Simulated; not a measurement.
# HgF: further runs on the relaxed cell

One table from this session's results is given with a row withheld; the runs are named, their logs left out.

Method: DFT PBEsol, scalar-relativistic, plane waves, PAW.

## The system as given

The structure is tetragonal, space group I4/mmm (No. 139). The conventional cell has a = 3.677 Å, b = 3.677 Å, c = 10.883 Å, α = 90.00°, β = 90.00°, γ = 90.00°. Hg (site symmetry 4mm) has 1 F at 2.13 Å in its first shell of neighbours. Around F (site symmetry 4mm) lie 1 Hg at 2.13 Å.

Coordinates:

```
CELL_PARAMETERS angstrom
-1.83854 1.83854 5.44144
1.83854 -1.83854 5.44144
1.83854 1.83854 -5.44144
ATOMIC_POSITIONS crystal
Hg 0.11610 0.11610 0.00000
Hg 0.88390 0.88390 0.00000
F 0.31198 0.31198 0.00000
F 0.68802 0.68802 0.00000
```

It is the result of an earlier relaxation at this level (volume 18.39 Å³/atom; gap on the mesh: 1.68 eV).

The first run:

The input, input.yaml:

```yaml
crystal:
  lattice:
    - [-1.8385448528, 1.8385448528, 5.4414422356]
    - [1.8385448528, -1.8385448528, 5.4414422356]
    - [1.8385448528, 1.8385448528, -5.4414422356]
  atoms:
    - { symbol: Hg, position: [0.1161017516, 0.1161017516, 0.0] }
    - { symbol: Hg, position: [0.8838982484, 0.8838982484, 0.0] }
    - { symbol: F, position: [0.3119822169, 0.3119822169, 0.0] }
    - { symbol: F, position: [0.6880177831, 0.6880177831, 0.0] }
basis:
  ecutwfc: 420
kpoints:
  mp_grid: { grid: [10, 10, 10] }
  band_path: { path: [VBM, CBM], npoints: 2 }
hamiltonian:
  xc: pbesol
scf:
  occupations: { method: gaussian, width: 0.02 }
output:
  forces: false
  stress: false
  eigenvalues: true
checkpoint:
  read: start.run
  write: ck
  compress: false
  write_wavefunctions: false
  write_every: 100000
```

On the command line:

```sh
$ dft run input.yaml --threads 1 --pin off --max-ram 2560MiB --backend cpu --events-out ev --progress --plain --runs-dir out
```

Steps of the session up to this table: Seeking the band edges over the whole zone; Eigenvalues a small step from each edge; Volume × 0.97; Point at V/V0 = 1.03; Volume × 0.94; The cell scaled to 1.06 of its volume.

One of the session's tables, all rows but one given; the rest of the session is left out.

It belongs to the step «Fit of the equation of state». 

```
volume (Å³/atom)  energy above the lowest point (meV/atom)  pressure (GPa)  gap on the mesh (eV)
          17.290                                       7.9            2.50                  1.28
          17.842                                       1.8            1.12                  1.50
          18.393                                       0.0            0.01                  1.68
          18.945                                         ?               ?                     ?
          19.497                                       5.4           -1.51                  2.00
```

**Question.** Estimate the row for volume (Å³/atom) = 18.945.

Worked estimate for «energy above the lowest point (meV/atom)». A straight line through the neighbours (18.393, 0.0) and (19.497, 5.4) gives 0.0 + (5.4 − 0.0) × (18.945 − 18.393) / (19.497 − 18.393) = 2.7; a parabola fitted to 3 rows on both sides gives 1.2.

**Answer.** energy above the lowest point (meV/atom): 1.4; pressure (GPa): -0.81; gap on the mesh (eV): 1.85. In «energy above the lowest point (meV/atom)» the line misses by +1.3 and the parabola by -0.2.

Timing: 7 of the runs behind this (inputs of 4 atoms) took 13 s to 2 min of wall time each (median 61 s), on one thread of Intel Xeon Platinum 8259CL (Skylake/Cascade Lake). Of these: PBEsol fixed-volume relaxation (4 runs), 56 to 94 s each; PBEsol cell relaxation, 2 min. This isn't a like-for-like benchmark. The hosts were shared, so the times are rough. The program was a development build.
